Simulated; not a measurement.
All numbers below come from an electronic-structure code, DFT LDA, scalar-relativistic, plane waves, PAW. Cutoff 420 eV, Γ-centred k meshes of 216 to 4096 points, fixed occupations in insulators, in metals Fermi–Dirac smearing of 0.15 eV (Gaussian, 0.2 eV, where magnetic), no spin polarisation. Some cells are trial structures made by swapping elements. Values of metals depend on mesh and smearing. Spin–orbit coupling is left out. Each crystal stands at its own equilibrium volume, in the symmetry named.

Order these crystals by the bulk modulus (Hill), lowest first.
A. GePt3 (C2/m, 8 atoms in the cell, 14.8 Å³/atom, Ge next to 6 Pt)
B. Sn4Pd (Ccce, 10 atoms in the cell, 22.9 Å³/atom, Pd next to 8 Sn)
C. Bi (Im-3m, 1 atom in the cell, 29.4 Å³/atom, Bi next to 8 Bi)
D. HfS (P-6m2, 2 atoms in the cell, 16.3 Å³/atom, Hf next to 6 S)
E. KH (Pm-3m, 2 atoms in the cell, 17.0 Å³/atom, K next to 8 H)

Results:

E (21 GPa), C (63 GPa), B (73 GPa), D (174 GPa), A (243 GPa).

Cost: 5 runs of about 5.6 core-hours in all, on Arm Neoverse N1, AMD EPYC 9R45 (Zen 5), Intel Xeon 6975P-C (Granite Rapids) and other processors (shared hosts).